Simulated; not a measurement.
TaSeS:

```
Ta Se S
1.0
     3.43333    0.00000    0.00000
    -1.71666    2.97335    0.00000
     0.00000    0.00000    6.39995
Ta Se S
1 1 1
Direct
  0.00000 0.00000 0.01060
  0.66667 0.33333 0.74391
  0.33333 0.66667 0.24549
```

The cell comes from a database or a generator and needn't be the stable form of this composition.

```yaml
Program: an electronic-structure code
Task: relaxation of cell and atoms
Functional: HSE06
Potentials_or_basis: built-in PAW
Cutoff: "420 eV (not typed: the program's choice for these potentials)"
k_mesh: 6 × 6 × 4
Occupations: fermi-dirac, width 0.05 eV
Spin: no spin polarisation
```

At the start: volume 21.78 Å³/atom.

How do energy, volume and symmetry change on relaxing?

It ends after 7 steps and the volume is 22.54 Å³/atom (+3.5 %); space group P3m1 (No. 156, to 0.05 Å).

The path:
| step | energy change (eV) | largest force (eV/Å) | volume (Å³) |
| --- | --- | --- | --- |
| 1 | 0.0000 | 0.6476 | 65.33 |
| 2 | -0.0221 | 0.0253 | 65.85 |
| 3 | -0.0226 | 0.0095 | 66.19 |
| 4 | -0.0230 | 0.0211 | 67.00 |
| 5 | -0.0230 | 0.0012 | 67.35 |
| 6 | -0.0230 | 0.0013 | 67.62 |
| 7 | -0.0235 | 0.0014 | 67.62 |

Final structure:
```
CELL_PARAMETERS angstrom
3.44090 0.00000 0.00000
-1.72045 2.97991 0.00000
0.00000 0.00000 6.59437
ATOMIC_POSITIONS crystal
Ta 0.00000 0.00000 0.00959
Se 0.66667 0.33333 0.75845
S 0.33333 0.66667 0.23195
```

Caveat: the plane-wave basis is chosen anew once the cell has moved, so the energies of steps on either side of that aren't comparable; this functional lacks dispersion, which binds the layers, so the pressure and a relaxed spacing across them are unreliable; the PAW data sets come from PBE, with cores solved anew for the run's functional, which leaves a small shift of forces and pressure.

Timing: the HSE06 cell relaxation behind this (3 atoms in its input) needed 2.8 min (wall time) on one NVIDIA H100 GPU, with 2 threads of AMD EPYC 7R13 (Zen 3). The host was shared, and the program was a development build.
